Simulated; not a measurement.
# AlRh: biaxial strain in the a-b plane

An exercise on one series of results from a longer session: the logs are not shown, and one member is left open.

Method: DFT PBEsol, scalar-relativistic, plane waves, PAW.

2 further runs of the same task are left out: 2 set aside as unsound or not needed.

## The system as given

The structure is cubic, space group Pm-3m (No. 221). Conventional cell: a = 2.972 Å, b = 2.972 Å, c = 2.972 Å, α = 90.00°, β = 90.00°, γ = 90.00°. Al (site symmetry m-3m) has 8 Rh at 2.57 Å as nearest neighbours. Rh (site symmetry m-3m) has 8 Al at 2.57 Å as nearest neighbours.

As a file:

```xyz
2
Lattice="2.9717 0.0000 0.0000 0.0000 2.9717 0.0000 0.0000 0.0000 2.9717" Properties=species:S:1:pos:R:3 pbc="T T T"
Al    0.0000    0.0000    0.0000
Rh    1.4859    1.4859    1.4859
```

It goes back to an entry of the Materials Project, which need not be the stable form.

This cell was relaxed beforehand with the same method: volume 13.12 Å³/atom, gap on the mesh none (metal).

Set-up of the first run:

The input, input.yaml:

```yaml
crystal:
  lattice:
    - [2.9717059234, 0.0, 0.0]
    - [0.0, 2.9717059234, 0.0]
    - [0.0, 0.0, 2.9717059234]
  atoms:
    - { symbol: Al, position: [0.0, 0.0, 0.0] }
    - { symbol: Rh, position: [0.5, 0.5, 0.5] }
basis:
  ecutwfc: 420
kpoints:
  mp_grid: { grid: [14, 14, 14] }
hamiltonian:
  xc: pbesol
scf:
  occupations: { method: gaussian, width: 0.1 }
output:
  forces: true
  stress: true
  eigenvalues: true
```

Steps of the session up to this table: Zero strain; Strain -1.5 %; The cell strained by +1.5 %; At -3.0 %; At +3.0 %; At -4.5 %; Strain +4.5 %.

One table of the session follows, with a row left open; its other results are not shown here.

It belongs to the step «Energy and stress against strain (a metal throughout)». Lengths are those of the vectors of the cell that was run; stresses in GPa:

| strain (%) | ΔE (meV/atom) | a (Å) | b (Å) | c (Å) |
| --- | --- | --- | --- | --- |
| -4.5 | 47.2 | 2.838 | 2.838 | 3.164 |
| -3.0 | ? | ? | ? | ? |
| -1.5 | 7.1 | 2.927 | 2.927 | 3.019 |
| +0.0 | 0.0 | 2.972 | 2.972 | 2.972 |
| +1.5 | 7.2 | 3.016 | 3.016 | 2.939 |
| +3.0 | 27.6 | 3.061 | 3.061 | 2.909 |
| +4.5 | 59.1 | 3.105 | 3.105 | 2.882 |

Estimate the missing values for strain (%) = -3.0.

Worked estimate for «ΔE (meV/atom)». A straight line through the neighbours (-4.5, 47.2) and (-1.5, 7.1) gives 47.2 + (7.1 − 47.2) × (-3.0 + 4.5) / (-1.5 + 4.5) = 27.2; a parabola fitted to 3 rows on both sides gives 22.8.

The run gave: ΔE (meV/atom): 23.0; a (Å): 2.883; b (Å): 2.883; c (Å): 3.099. In «ΔE (meV/atom)» the line misses by +4.2 and the parabola by -0.2.

ΔE is over the unstrained cell. Stress in GPa, positive in compression, on the Cartesian axes of the input. 

Wall-clock times with 2 atoms in the input: PBEsol single point, 2 s; PBEsol cell relaxation (7 runs), 8.3 to 19 s each. They ran on one thread (processor not recorded). The times give a sense of scale, and aren't a controlled comparison. The program was a development build.
